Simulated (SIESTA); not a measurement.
# MoN2 (C2/m) in SIESTA: a series of runs, part 2 of 2

SIESTA 5.4.2. The steps go on from the part before.

### Step 5. Band structure, PBEsol

Input file MoN2.fdf:

```
SystemName                      MoN2
SystemLabel                     MoN2
NumberOfSpecies                 2
NumberOfAtoms                   6
%block ChemicalSpeciesLabel
  1  42 Mo
  2   7 N
%endblock ChemicalSpeciesLabel

LatticeConstant                 1.0 Ang
%block LatticeVectors
     5.3647070000    -1.8690040000     0.0000000000
     5.3647070000     1.8690040000     0.0000000000
    -1.5857620000     0.0000000000     3.8732050000
%endblock LatticeVectors
AtomicCoordinatesFormat         Fractional
%block AtomicCoordinatesAndAtomicSpecies
     0.6168460000     0.6168460000     0.3078430000  1  Mo
     0.3831540000     0.3831540000     0.6921570000  1  Mo
     0.5849950000     0.5849950000     0.8449120000  2  N
     0.4150050000     0.4150050000     0.1550880000  2  N
     0.8334050000     0.8334050000     0.5565300000  2  N
     0.1665950000     0.1665950000     0.4434700000  2  N
%endblock AtomicCoordinatesAndAtomicSpecies

%block kgrid.MonkhorstPack
    8   0   0  0.0
    0   8   0  0.0
    0   0   7  0.0
%endblock kgrid.MonkhorstPack
XC.Functional                   GGA
XC.Authors                      PBEsol
PAO.BasisSize                   DZP
PAO.EnergyShift                 0.003 Ry
Mesh.Cutoff                     800 Ry
OccupationFunction              FD
ElectronicTemperature           0.05 eV
MaxSCFIterations                120
SCF.MustConverge                false
SCF.Mixer.Method                Pulay
SCF.Mixer.Weight                0.25
SCF.Mixer.History               8
SCF.DM.Tolerance                5.0e-05
SCF.H.Tolerance                 1.0e-03 eV
WriteForces                     true
Charge.Mulliken                 end
BandLinesScale                  ReciprocalLatticeVectors
%block BandLines
    1    0.000000   0.500000   0.000000  X
   11    0.000000   0.000000   0.000000  \Gamma
   10    0.000000   0.000000  -0.500000  Y
    1    0.000000   0.500000  -0.500000  L
   14    0.000000   0.000000   0.000000  \Gamma
   10   -0.500000  -0.500000   0.500000  Z
    1   -0.500000   0.000000   0.500000  N
   14    0.000000   0.000000   0.000000  \Gamma
    8   -0.500000  -0.500000   0.000000  M
    1   -0.500000   0.000000   0.000000  R
   11    0.000000   0.000000   0.000000  \Gamma
%endblock BandLines
%block PAO.Basis
  Mo 5
  n=4 0 2
    3.234 0.000
  n=5 0 2
    8.897 0.000
  n=4 1 2
    3.729 0.000
  n=5 1 1
    8.897
  n=4 2 2
    6.735 0.000
%endblock PAO.Basis
```

Potentials or basis: PseudoDojo 0.4 standard (PBEsol files), DZP (energy shift 0.003 Ry; two zetas on semicore shells).

On the command line:

```bash
$ siesta MoN2.fdf > MoN2.out 2>&1
```

MoN2.out:

```text
Version         : 5.4.2

[... 6 lines left out ...]
 NOTE: Please see the manual for full details and compatibility measures.

reinit: Reading from file MoN2.fdf

reinit: -----------------------------------------------------------------------
reinit: System Name: MoN2
reinit: -----------------------------------------------------------------------
reinit: System Label: MoN2
reinit: -----------------------------------------------------------------------

initatom: Reading input for the pseudopotentials and atomic orbitals ----------
Species number:   1 Atomic number:   42 Label: Mo
Species number:   2 Atomic number:    7 Label: N

Ground state valence configuration (from tables):   5s01  5p00  4d05  4f00
Ground state valence configuration (from tables):   2s02  2p03  3d00  4f00

---- Processing specs for species: Mo
Reading pseudopotential information in PSML from:
  Mo.psml
PSML file version: 1.1
Using libxc ids:  116 133
GGA--PBEsol XC_GGA_X_PBE_SOL--XC_GGA_C_PBE_SOL ps
Semicore shell(s) with  8 electrons included in the valence for Mo

---- Processing specs for species: N
[... 693 lines left out ...]

Species: Mo
Atom  Qatom  Qorb
               4s      4s      5s      5s      4py     4pz     4px     4py
               4pz     4px     5py     5pz     5px     4dxy    4dyz    4dz2
               4dxz    4dx2-y2 4dxy    4dyz    4dz2    4dxz    4dx2-y2
   1 12.911   1.858   0.062   0.152   0.366   1.885   1.886   1.882   0.112
              0.101   0.106   0.183   0.169   0.137   0.587   0.627   0.582

              0.490   0.461   0.235   0.215   0.255   0.243   0.317
   2 12.911   1.858   0.062   0.152   0.366   1.885   1.886   1.882   0.112
              0.101   0.106   0.183   0.169   0.137   0.587   0.627   0.582

              0.490   0.461   0.235   0.215   0.255   0.243   0.317

Species: N
Atom  Qatom  Qorb
               2s      2s      2py     2pz     2px     2py     2pz     2px
               3Pdxy   3Pdyz   3Pdz2   3Pdxz   3Pdx2-y2
   3  5.483   1.859  -0.071   1.237   0.952   1.092  -0.019   0.260   0.111
              0.014   0.014   0.012   0.016   0.005
   4  5.483   1.859  -0.071   1.237   0.952   1.092  -0.019   0.260   0.111
              0.014   0.014   0.012   0.016   0.005
   5  5.606   1.930  -0.137   0.810   1.414   1.298   0.372  -0.093  -0.042
              0.020   0.012   0.008   0.006   0.008
   6  5.606   1.930  -0.137   0.810   1.414   1.298   0.372  -0.093  -0.042
              0.020   0.012   0.008   0.006   0.008

mulliken: Qtot =       48.000

Mulliken Atomic Populations:
Atom #   charge [q] valence [e]  Species
     1     1.088508   12.911492  Mo
     2     1.088508   12.911492  Mo
     3    -0.482534    5.482534  N
     4    -0.482534    5.482534  N
     5    -0.605974    5.605974  N
     6    -0.605974    5.605974  N
 Total    -0.000000

Job completed
```

Results:

| Quantity | Value |
| --- | --- |
| Free energy | -4947.0595 eV |
| Pressure | -2.6 GPa |
| Largest force | 0.254 eV/Å |
| Band gap on the k mesh | none (metal or under the smearing width) |

Forces in eV/Å, atoms in the order of the input:
```
Mo  -0.063  0.000  0.059
Mo   0.063  0.000 -0.059
N    0.153  0.000 -0.203
N   -0.153  0.000  0.203
N   -0.136  0.000  0.142
N    0.136  0.000 -0.142
```

Levels at the corners of the path, in eV from the Fermi level:
```csv
point,band 21,band 22,band 23,band 24,band 25,band 26,band 27,band 28
X,-2.19,-1.38,-1.06,-0.97,1.04,1.22,1.69,2.00
Γ,-1.74,-1.55,-0.68,-0.66,-0.05,1.61,1.78,2.39
Y,-2.01,-1.84,-0.74,-0.25,0.54,0.72,2.75,2.78
L,-3.33,-2.49,-0.55,0.05,1.03,1.55,1.59,2.94
Γ,-1.74,-1.55,-0.68,-0.66,-0.05,1.61,1.78,2.39
Z,-1.35,-1.00,-0.92,-0.48,0.06,1.18,2.50,3.00
N,-3.33,-2.49,-0.55,0.05,1.03,1.55,1.59,2.94
Γ,-1.74,-1.55,-0.68,-0.66,-0.05,1.61,1.78,2.39
M,-1.92,-1.33,-1.07,-0.48,-0.47,1.60,2.11,2.33
R,-2.19,-1.38,-1.06,-0.97,1.04,1.22,1.69,2.00
Γ,-1.74,-1.55,-0.68,-0.66,-0.05,1.61,1.78,2.39
```

Caveat: the basis of atomic orbitals isn't converged, which shifts pressures, moduli and gaps.

### Step 6. Overview

```tsv
potentials or basis	gap on the mesh (eV)	pressure (GPa)	largest force (eV/Å)
PseudoDojo 0.4 standard (PBEsol files), SZ (energy shift 0.003 Ry)	none	1.5	1.89
PseudoDojo 0.4 standard (PBEsol files), SZP (energy shift 0.003 Ry)	none	-0.6	1.01
PseudoDojo 0.4 standard (PBEsol files), DZ (energy shift 0.003 Ry; two zetas on semicore shells)	none	-0.8	0.82
PseudoDojo 0.4 standard (PBEsol files), DZP (energy shift 0.003 Ry; two zetas on semicore shells)	none	-2.6	0.25
```

Alike in all rows: task band structure; level PBEsol; no spin polarisation; cell as given; k mesh 8 × 8 × 7; smearing fermi-dirac 0.05 eV; grid cutoff 800 Ry; energy shift 0.003 Ry.

Caveats: the basis of atomic orbitals isn't converged, which shifts pressures, moduli and gaps; the basis has no polarisation orbitals (some runs); forces of over 1 eV/Å show positions far from the minimum, so gaps and moduli don't describe the material at rest (some runs).

Total energies depend on the potentials used, so only differences within one code and one set of settings carry meaning.
